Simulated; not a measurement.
## YMg, one cell by several methods

```yaml
crystal:
  lattice:
    - [3.79700, 0.00000, 0.00000]
    - [0.00000, 3.79700, 0.00000]
    - [0.00000, 0.00000, 3.79700]
  atoms:
    - { symbol: Y, position: [0.50000, 0.50000, 0.50000] }
    - { symbol: Mg, position: [0.00000, 0.00000, 0.00000] }
```

Atom numbers follow the list: Y1, Mg2.

The cell comes from COD entry 1539461, which wasn't checked; take it as a given geometry.

Spin polarisation is left out, and whether a magnetic state lies lower isn't shown here.

All numbers are computed: DFT, LDA, PAW with the program's default frozen-core files, scalar-relativistic; DFT, LDA, all-electron LAPW, scalar-relativistic.

For PAW: a Γ-centred 9×9×9 k mesh, Fermi–Dirac smearing of 0.05 eV, cutoff 420 eV, no spin polarisation; the PAW files were made with PBE, and the program remakes their frozen cores for this functional. LAPW targets a basis error of 0.25 meV/atom. The runs share mesh, smearing and spin set-up. Plane-wave (PAW) pressures include the program's estimate of the Pulay term.

Stress and pressure are positive in compression.

Levels count from the Fermi level.

```tsv
quantity	PAW	LAPW
pressure (GPa)	-2.97	-2.96
highest filled level at M (eV)	-0.002	-0.001
lowest empty level at M (eV)	2.054	2.054
highest filled level at R (eV)	-1.224	-1.224
lowest empty level at R (eV)	1.808	1.809
```

PAW's pressure differs from the LAPW value by about 0.01 GPa or less.

Of two timed runs behind this (inputs of 2 atoms), the shorter took 2.1 s of wall time and the longer 4.9 s, on one thread (processor not recorded). The program was a development build.
